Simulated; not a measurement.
Migration of F in BeS

Computed with DFT PBEsol, scalar-relativistic, plane waves, PAW. Run with 420 eV cutoff, 2×2×2 k-mesh, shifted by half a step, Gaussian smearing of 0.02 eV, no spin polarisation.

In a supercell of 32 host sites with charge -1, interstitial F hops to an equivalent place, moving 3.13 Å between the relaxed ends. Climbing-image nudged elastic band at fixed cell with images 0 (start) to 6 (end), the path measured over all atoms, converged to 0.05 eV/Å; the order of the saddle wasn't checked, and the small cell leaves errors of about a tenth of an eV.

Command:

```bash
dft run input.yaml --threads 4 --pin off --max-ram 8192MiB --backend cpu --events-out ev --progress --plain --runs-dir out
```

Input:

```yaml
crystal:
  lattice:
    - [-4.8377076239, -4.8377076239, 4.8377076239]
    - [4.8377076239, -4.8377076239, -4.8377076239]
    - [4.8377076239, 4.8377076239, 4.8377076239]
  atoms:
    - { symbol: Be, position: [-8.13129e-05, 0.7522485544, 0.2797566508] }
    - { symbol: Be, position: [0.7826108719, 0.7524186619, 0.500069477] }
    - { symbol: Be, position: [0.2547437877, 0.5015898705, 0.2517888455] }
    - { symbol: Be, position: [-3.03823e-05, 0.4957297531, 0.5000014426] }
    - { symbol: Be, position: [0.7514043537, 0.5012163582, 0.7545339325] }
    - { symbol: Be, position: [0.5031228023, 0.7497969609, 0.7483638822] }
    - { symbol: Be, position: [0.2486310765, 0.7498123024, 0.0031181467] }
    - { symbol: Be, position: [0.7451311576, 0.9998584637, 0.2451377548] }
    - { symbol: Be, position: [0.4969384295, 0.2467273924, 0.2452866264] }
    - { symbol: Be, position: [0.2547778556, 0.2546663997, 0.4999932146] }
    - { symbol: Be, position: [-3.78201e-05, 0.254919541, 0.754876555] }
    - { symbol: Be, position: [0.7453667104, 0.2469243995, -0.0028643207] }
    - { symbol: Be, position: [0.4902611544, 0.4907005351, -0.0097353277] }
    - { symbol: Be, position: [0.5096295651, 0.0004811425, 0.500058095] }
    - { symbol: Be, position: [0.2176146888, -0.0298924464, 0.7177529588] }
    - { symbol: Be, position: [3.73031e-05, 0.0008866731, 0.0098341007] }
    - { symbol: S, position: [0.2567357912, 0.7433537157, 0.7567019855] }
    - { symbol: S, position: [3.03823e-05, 0.7498523645, 0.006664039] }
    - { symbol: S, position: [0.500419326, 0.5005014147, 0.748565314] }
    - { symbol: S, position: [0.2486375542, 0.5006590894, 0.0005962185] }
    - { symbol: S, position: [4.95637e-05, 0.4871148127, 0.243375832] }
    - { symbol: S, position: [0.7285771374, 0.7450460803, 0.2282176819] }
    - { symbol: S, position: [0.5070784679, 0.7498481066, 0.500083169] }
    - { symbol: S, position: [9.28131e-05, 0.0171117875, 0.7719193933] }
    - { symbol: S, position: [0.7513288957, 0.2520106153, 0.7519730003] }
    - { symbol: S, position: [0.4930102497, 0.2427162752, -0.0069829266] }
    - { symbol: S, position: [0.2519393408, 0.2521351444, 0.2515486937] }
    - { symbol: S, position: [-4.29818e-05, 0.2440388675, 0.4999635981] }
    - { symbol: S, position: [0.7432111812, 0.4865691651, 0.4999985574] }
    - { symbol: S, position: [0.7481424831, 0.0002482995, -0.0003992487] }
    - { symbol: S, position: [0.4995550742, 0.0001415363, 0.2482125824] }
    - { symbol: S, position: [0.2712748731, 0.0164045114, 0.4997336334] }
    - { symbol: F, position: [-0.0001747392, -0.2287883372, 0.5005385247] }
total_charge: -1
basis:
  ecutwfc: 420
  xc_grid: 2
kpoints:
  mp_grid: { grid: [2, 2, 2], shift: [0.5, 0.5, 0.5] }
hamiltonian:
  xc: pbesol
scf:
  occupations: { method: gaussian, width: 0.02 }
output:
  forces: true
neb:
  images: 5
  f_tol: 0.05
  max_iterations: 70
  order_check: false
  final_atoms:
    - { symbol: Be, position: [0.0001114559, 0.7453336003, 0.2453268148] }
    - { symbol: Be, position: [0.7450426389, 0.745080459, 0.499957014] }
    - { symbol: Be, position: [0.2501879955, 0.4987836418, 0.2533175744] }
    - { symbol: Be, position: [-0.0004393807, 0.5092994649, 0.4995641372] }
    - { symbol: Be, position: [0.7531539172, 0.4984101295, 0.7501989751] }
    - { symbol: Be, position: [0.4984423108, 0.7530756005, 0.7502112797] }
    - { symbol: Be, position: [0.2502110371, 0.7532726076, -0.001440766] }
    - { symbol: Be, position: [0.7452726939, 1.0001415363, 0.2452792911] }
    - { symbol: Be, position: [0.4988187741, 0.2501876976, 0.2533058443] }
    - { symbol: Be, position: [0.2476701327, 0.2477514456, 0.5275080964] }
    - { symbol: Be, position: [0.03019221, 0.2475813381, 0.7476508151] }
    - { symbol: Be, position: [0.7533258414, 0.2502030391, -0.0014330787] }
    - { symbol: Be, position: [0.5042398646, 0.5042702469, 0.0042716894] }
    - { symbol: Be, position: [0.5091484226, -0.0004811425, 0.4995769525] }
    - { symbol: Be, position: [0.2475071352, 0.0298924464, 0.7476454052] }
    - { symbol: Be, position: [-0.00084937, -0.0008866731, 0.0089474276] }
    - { symbol: S, position: [0.2502939745, 0.7572837248, 0.7503007982] }
    - { symbol: S, position: [-0.0001958036, 0.7478648556, -0.0005864507] }
    - { symbol: S, position: [0.512934751, 0.5128851873, 0.7562610194] }
    - { symbol: S, position: [0.2566420161, 0.5134308349, 0.0134293924] }
    - { symbol: S, position: [-8.20887e-05, 0.4994985853, 0.2480638993] }
    - { symbol: S, position: [0.7559181507, 0.7559611325, 0.2559247306] }
    - { symbol: S, position: [0.4993182804, 0.7479893847, 0.499962385] }
    - { symbol: S, position: [-0.0170189744, -0.0171117875, 0.7548076058] }
    - { symbol: S, position: [0.7572303612, 0.2501518934, 0.7502350624] }
    - { symbol: S, position: [0.5133820755, 0.2566462843, 0.0133482698] }
    - { symbol: S, position: [0.2501780178, 0.2501476355, 0.2568116745] }
    - { symbol: S, position: [-0.0164689429, 0.2549539197, 0.4831716016] }
    - { symbol: S, position: [0.7479784648, 0.4993409106, 0.4999371291] }
    - { symbol: S, position: [0.7478941837, -0.0002482995, -0.0006475481] }
    - { symbol: S, position: [0.4994135378, -0.0001415363, 0.2480710461] }
    - { symbol: S, position: [0.2548703617, -0.0164045114, 0.4833291219] }
    - { symbol: F, position: [0.228613598, 0.2287883372, 0.7293268619] }
```

Course of the band:

```csv
iteration,largest band force (eV/Å),climbing image,energies over image 0 (eV)
1,21.767,none,0.000 1.302 4.967 7.353 4.967 1.302 0.000
2,7.232,none,0.000 0.544 2.183 3.071 2.183 0.544 0.000
3,3.343,none,0.000 0.436 1.454 1.962 1.454 0.436 0.000
4,1.471,none,0.000 0.410 1.309 1.721 1.309 0.410 0.000
5,0.574,none,0.000 0.395 1.259 1.655 1.259 0.395 0.000
6,0.134,3,0.000 0.379 1.240 1.636 1.240 0.379 0.000
7,0.170,3,0.000 0.373 1.238 1.644 1.238 0.373 0.000
8,0.060,3,0.000 0.374 1.235 1.636 1.235 0.374 0.000
9,0.063,3,0.000 0.377 1.238 1.634 1.238 0.377 0.000
10,0.015,3,0.000 0.376 1.238 1.634 1.238 0.376 0.000
```

Final band:

```tsv
image	path (Å)	E − E(0) (eV)	F x (Å)	F y (Å)	F z (Å)	force on F (eV/Å)
0	0.00	0.000	1.315	3.529	3.527	0.00
1	0.64	0.376	1.627	3.211	3.318	1.04
2	1.27	1.238	2.013	2.824	3.131	1.08
3	1.91	1.634	2.419	2.419	3.051	0.01
4	2.55	1.238	2.824	2.013	3.131	1.08
5	3.18	0.376	3.211	1.627	3.318	1.04
6	3.82	0.000	3.529	1.315	3.527	0.00
```

Barrier 1.63 eV. The run took 7 min on 4 threads of Arm Neoverse V1, on a shared host, peak memory 2.2 GiB.